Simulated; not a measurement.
Clean, relaxed (110) surface of BP, space group F-43m (No. 216) (top face towards +c; atoms held fixed, by place in the list: 1, 2, 3, 4):

```
CELL_PARAMETERS angstrom
3.20781 0.00000 0.00000
0.00000 4.53653 0.00000
0.00000 0.00000 23.41563
ATOMIC_POSITIONS crystal
B 0.50000 0.50000 0.36301
P 0.00000 0.25000 0.36301
B 0.00000 0.00000 0.43150
P 0.50000 0.75000 0.43150
B 0.50000 0.49383 0.49970
P 0.00000 0.24662 0.50019
B 0.00000 0.99821 0.56944
P 0.50000 0.75380 0.56845
B 0.50000 0.44150 0.62250
P 0.00000 0.23477 0.64330
```

The calculation used DFT r2SCAN, scalar-relativistic, plane waves, PAW. Settings: cutoff 500 eV, Γ-centred mesh 8×6×1 on the computed 10-atom cell, Gaussian smearing of 0.05 eV; no spin polarisation. A dipole correction removes the field between periodic images along c.

With the adsorbate the run is spin-polarised, so any moments that the slab's own atoms take up count into E_ads.

E_ads counts from the clean slab and the free adsorbate (spin-polarised where it has unpaired electrons); negative means bound. With the adsorbate the cell is lengthened along c to keep the vacuum.

Problem. Ge (atom) is put at the top (P) at (0.00, 0.23) site, one adsorbate per 14.6 Å². What structure does it relax to?

Solution. E_ads = -3.73 eV. Contacts: Ge–B 2.54 Å, Ge–P 2.54 Å.

```xyz
11
Lattice="3.2078 0.0000 0.0000 0.0000 4.5365 0.0000 0.0000 0.0000 25.4156" Properties=species:S:1:pos:R:3 pbc="T T T"
B     1.6039    2.2683    8.5000
P     0.0000    1.1341    8.5000
B     0.0000    0.0000   10.1039
P     1.6039    3.4024   10.1039
B     1.6039    2.2470   11.7066
P     0.0000    1.1269   11.6981
B     0.0000    0.0013   13.3006
P     1.6039    3.3943   13.3132
B     1.6039    2.2895   14.9569
P     0.0000    1.1017   14.9604
Ge    0.0000   -0.9596   16.4438
```

Each end is the local minimum or symmetric point that its start leads to. The slab is only 6.4 Å thick, so the energies aren't converged with thickness.

Wall-clock times, where recorded: r2SCAN cell relaxation (2 atoms), 14 s on 2 threads; r2SCAN single point, 24 min on 8 threads; r2SCAN relaxation (2 runs, 10 to 11 atoms), 3.1 to 56 min each on 2 threads. They ran on various AMD EPYC and Arm Neoverse processors (where recorded). Launch command of the longest: `dft run input.yaml --threads 2 --pin off --max-ram 5120MiB --backend cpu --events-out ev --progress --plain --runs-dir out`. The times give a sense of scale, and aren't a controlled comparison. Some hosts were shared, so the times are rough. The program was a development build.
